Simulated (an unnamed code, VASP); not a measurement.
# GaAs: VASP beside the unnamed code

The input INCAR:

```
SYSTEM = GaAs
PREC = Accurate ; ENCUT = 600
EDIFF = 1E-7 ; ISMEAR = -1
SIGMA = 0.05 ; LREAL = .False.
LASPH = .True. ; NELM = 60
ALGO = Fast ; ISIF = 3
LWAVE = .False. ; LCHARG = .False.
GGA = B5 ; ALDAX = 1.0
AGGAX = 1.0 ; AGGAC = 1.0
ALDAC = 0.0 ; IBRION = 2
NSW = 40 ; EDIFFG = -0.01
```

The input KPOINTS:

```
regular mesh
0
Gamma
  8 8 4
  0 0 0
```

Contents of POSCAR:

```
GaAs
1.0
    3.9935904432      0.0000000000      0.0000000000
   -1.9967952216      3.4585507761      0.0000000000
    0.0000000000      0.0000000000      6.5861091900
As Ga
2 2
Direct
    0.6666666667      0.3333333333      0.8740159000
    0.3333333333      0.6666666667      0.3740159000
    0.6666666667      0.3333333333      0.4999841000
    0.3333333333      0.6666666667      0.9999841000
```

The input input.yaml:

```yaml
crystal:
  lattice:
    - [3.9935904432, 0.0, 0.0]
    - [-1.9967952216, 3.4585507761, 0.0]
    - [0.0, 0.0, 6.58610919]
  atoms:
    - { symbol: As, position: [0.6666666667, 0.3333333333, 0.8740159] }
    - { symbol: As, position: [0.3333333333, 0.6666666667, 0.3740159] }
    - { symbol: Ga, position: [0.6666666667, 0.3333333333, 0.4999841] }
    - { symbol: Ga, position: [0.3333333333, 0.6666666667, 0.9999841] }
hamiltonian:
  xc: blyp
  pseudopotentials: { kind: paw }
kpoints:
  mp_grid: { grid: [8, 8, 4] }
scf:
  occupations: { method: fermi_dirac, width: 0.05 }
output:
  forces: true
  stress: true
relax:
  f_tol: 0.01
  max_steps: 40
  cell: { stress_tol: 0.05 }
```

Measurements of this composition are mostly on another form, of space group No. 216.

Alike in both runs: task relaxation of cell and atoms; functional BLYP; k mesh 8 × 8 × 4; occupations fermi-dirac, width 0.05 eV; no spin polarisation.

|  | VASP | unnamed code |
| --- | --- | --- |
| version | VASP 6.6.1 | unnamed code |
| potentials or method | VASP PAW PBE potentials, release 64 (As, Ga_d) | unnamed-code PAW |
| plane-wave cutoff (eV) | 600 | 420 |
| valence electrons in the cell | 36 | 56 |

```csv
,VASP,unnamed code,unnamed code less VASP
relaxed volume (Å³/atom),25.27,25.16,-0.110
relaxed cell length with the largest relative difference (Å),4.136,4.130,-0.0060
energy change over the relaxation (meV/atom),-48,-43,+4.3
```

The two sets of potentials don't hold the same shells in valence.

Caveats: the PAW data sets were made with another functional, which shifts forces and pressure a little (VASP); the plane-wave basis is chosen anew once the cell has moved, so the energies of steps on either side of that aren't comparable (unnamed code); the PAW data sets come from PBE, with cores solved anew for the run's functional, which leaves a small shift of forces and pressure (unnamed code).

Cost of the runs:

- unnamed code: 34 s of wall time on 2 threads of an Intel Xeon at 2.5 GHz (Skylake/Cascade Lake), started by `dft run input.yaml --threads 2 --pin off --max-ram 5632MiB --backend cpu --events-out ev --progress --plain --runs-dir out`.

Each time is that of a single run on a shared host, so it is rough. The unnamed code's time covers its whole relaxation, of 5 steps. The unnamed code was a development build.
